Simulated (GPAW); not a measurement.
The system is MoP.

```xyz
2
Lattice="3.2230 0.0000 0.0000 -1.6115 2.7912 0.0000 0.0000 0.0000 3.1910" Properties=species:S:1:pos:R:3 pbc="T T T"
Mo    0.0000    0.0000    0.0000
P     0.0000    1.8608    1.5955
```

* Program: GPAW 26.7.0
* Task: relaxation of cell and atoms
* Functional: PBEsol
* Dispersion: D3(BJ)
* Potentials or basis: PAW data sets generated in the run's folder for this functional
* Cutoff: 600 eV
* Basis: pw
* k mesh: 7 × 7 × 6
* Occupations: fermi-dirac, width 0.05 eV
* Spin: no spin polarisation

At the start: pressure -9.9 GPa; volume 14.35 Å³/atom.

Question: How do energy, volume and symmetry change on relaxing?

Answer: Over 5 steps the energy falls by 18.9 meV/atom and the volume is 13.77 Å³/atom (-4.1 %); space group P-6m2 (No. 187, to 0.05 Å).

The path:
```csv
step,energy change (eV),largest force (eV/Å),pressure (GPa),volume (Å³)
1,0.0000,0.0000,-9.89,28.71
2,-0.0263,0.0000,-5.62,28.17
3,-0.0375,0.0000,0.25,27.50
4,-0.0376,0.0000,-0.03,27.53
5,-0.0378,0.0000,-0.20,27.54
```

Final structure:
```yaml
crystal:
  lattice:
    - [3.17842, 0.00000, 0.00000]
    - [-1.58921, 2.75259, 0.00000]
    - [0.00000, 0.00000, 3.14780]
  atoms:
    - { symbol: Mo, position: [0.00000, 0.00000, 0.00000] }
    - { symbol: P, position: [0.33333, 0.66667, 0.50000] }
```

Caveat: the real-space grid changes only in steps as the cell moves; pairwise dispersion overbinds metals, which lowers pressure and volume.

A run of the PBEsol+D3(BJ) cell relaxation behind this (2 atoms in its input) took 37 s of wall time on one thread of Intel Xeon Platinum 8488C (Sapphire Rapids). The host was shared with other jobs, which can slow a run.
